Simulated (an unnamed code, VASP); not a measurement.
**MgSb: VASP beside the unnamed code**

The input INCAR:

```
PREC = Accurate
ENCUT = 520
EDIFF = 1E-7
ISMEAR = -1
SIGMA = 0.05
LREAL = False
LASPH = True
NELM = 60
ALGO = Normal
ISIF = 2
LWAVE = False
LCHARG = False
GGA = PE
NBANDS = 10
```

Contents of KPOINTS:

```
regular mesh
0
Gamma
  8 8 8
```

Contents of POSCAR:

```
MgSb
1.0
    0.0000000000      3.0150367540      3.0150367540
    3.0150367540      0.0000000000      3.0150367540
    3.0150367540      3.0150367540      0.0000000000
Sb Mg
1 1
Direct
    0.5000000000      0.5000000000      0.5000000000
    0.0000000000      0.0000000000      0.0000000000
```

File input.yaml:

```yaml
crystal:
  lattice:
    - [0.0, 3.015036754, 3.015036754]
    - [3.015036754, 0.0, 3.015036754]
    - [3.015036754, 3.015036754, 0.0]
  atoms:
    - { symbol: Sb, position: [0.5, 0.5, 0.5] }
    - { symbol: Mg, position: [0.0, 0.0, 0.0] }
hamiltonian:
  xc: pbe
  pseudopotentials: { kind: paw }
kpoints:
  mp_grid: { grid: [8, 8, 8] }
scf:
  occupations: { method: fermi_dirac, width: 0.05 }
output:
  forces: true
  stress: true
  eigenvalues: true
```

Change from the starting cell: volume scaled by 1.04.

Alike in both runs: task single point; functional PBE; k mesh 8 × 8 × 8; occupations fermi-dirac, width 0.05 eV; no spin polarisation.

|  | VASP | unnamed code |
| --- | --- | --- |
| version | VASP 6.6.1 | unnamed code |
| potentials or method | VASP PAW PBE potentials, release 64 (Sb, Mg) | unnamed-code PAW |
| plane-wave cutoff (eV) | 520 | 420 |
| valence electrons in the cell | 7 | 25 |

|  | VASP | unnamed code | unnamed code less VASP |
| --- | --- | --- | --- |
| gap on the k mesh at the Fermi level (eV) | none | none | - |
| pressure (GPa) | -1.7 | -1.7 | +0.02 |

A gap of «none» marks a metal or a gap that the smearing closes. The two sets of potentials don't hold the same shells in valence.

Spin-orbit coupling is left out, which matters for the levels of Sb.

How long it took:

|  | VASP | unnamed code |
| --- | --- | --- |
| wall time | not given | 0.93 s |
| run on | 1 core | 2 threads |
| processor | AMD EPYC 9R45 (Zen 5) | Arm Neoverse V1 |
| launch command | `mpirun -np 1 vasp_std > vasp.out` | `dft run input.yaml --threads 2 --pin off --max-ram 5120MiB --backend cpu --events-out ev --progress --plain --runs-dir out` |

Each time is that of a single run on a shared host, so it is rough. A time includes anything else that the run computed. The unnamed code was a development build. These times show the scale of the cost.
